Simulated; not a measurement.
The system is MoS2.

```
Mo S
1.0
     3.16900    0.00000    0.00000
    -1.58450    2.74443    0.00000
     0.00000    0.00000   12.32400
Mo S
2 4
Direct
  0.66667 0.33333 0.75000
  0.33333 0.66667 0.25000
  0.66667 0.33333 0.37700
  0.33333 0.66667 0.87700
  0.66667 0.33333 0.12300
  0.33333 0.66667 0.62300
```

* Program: an electronic-structure code
* Task: relaxation of cell and atoms
* Functional: RPBE
* Potentials or basis: built-in PAW
* Cutoff: 420 eV (not typed: the program's choice for these potentials)
* k mesh: 10 × 10 × 3
* Occupations: fermi-dirac, width 0.05 eV
* Spin: no spin polarisation

At the start: volume 17.86 Å³/atom.

Q: How do energy, volume and symmetry change on relaxing?

A: It ends after 14 steps and the volume is 23.92 Å³/atom (+33.9 %); space group P6_3/mmc (No. 194, to 0.05 Å).

Step by step:
```
step  energy change (eV)  largest force (eV/Å)  volume (Å³)
   1              0.0000                0.0007       107.18
   2             -0.1363                0.3123       118.21
   3             -0.2309                0.1343       121.12
   4             -0.2688                0.0602       126.57
   5             -0.2764                0.0122       130.74
   6             -0.2768                0.0030       130.11
   7             -0.2959                0.0008       130.11
   8             -0.3057                0.0050       133.64
   9             -0.3125                0.0596       138.98
  10             -0.3140                0.0002       141.42
  11             -0.3140                0.0057       143.20
  12             -0.3139                0.0004       143.47
  13             -0.3139                0.0000       143.50
  14             -0.3168                0.0001       143.50
```

Final structure:
```
Mo S
1.0
     3.21005    0.00000    0.00000
    -1.60502    2.77998    0.00000
     0.00000    0.00000   16.08082
Mo S
2 4
Direct
  0.66667 0.33333 0.75000
  0.33333 0.66667 0.25000
  0.66667 0.33333 0.34725
  0.33333 0.66667 0.84725
  0.66667 0.33333 0.15275
  0.33333 0.66667 0.65275
```

Caveat: the volume moved by over 15 %; the plane-wave basis is chosen anew once the cell has moved, so the energies of steps on either side of that aren't comparable; this functional lacks dispersion, which binds the layers, so the pressure and a relaxed spacing across them are unreliable, and here the layers came unbound; the volume moved by +34 % from the deposited cell, more than functionals usually miss; the PAW data sets come from PBE, with cores solved anew for the run's functional, which leaves a small shift of forces and pressure.

Run time: the RPBE cell relaxation behind this (6 atoms in its input) took 93 s (wall time) on 2 threads of Arm Neoverse N1, with a peak memory of 0.45 GiB. Command: `dft run input.yaml --threads 2 --pin off --max-ram 5120MiB --backend cpu --events-out ev --progress --plain --runs-dir out`. The host was shared, so the time is rough. The program was a development build.
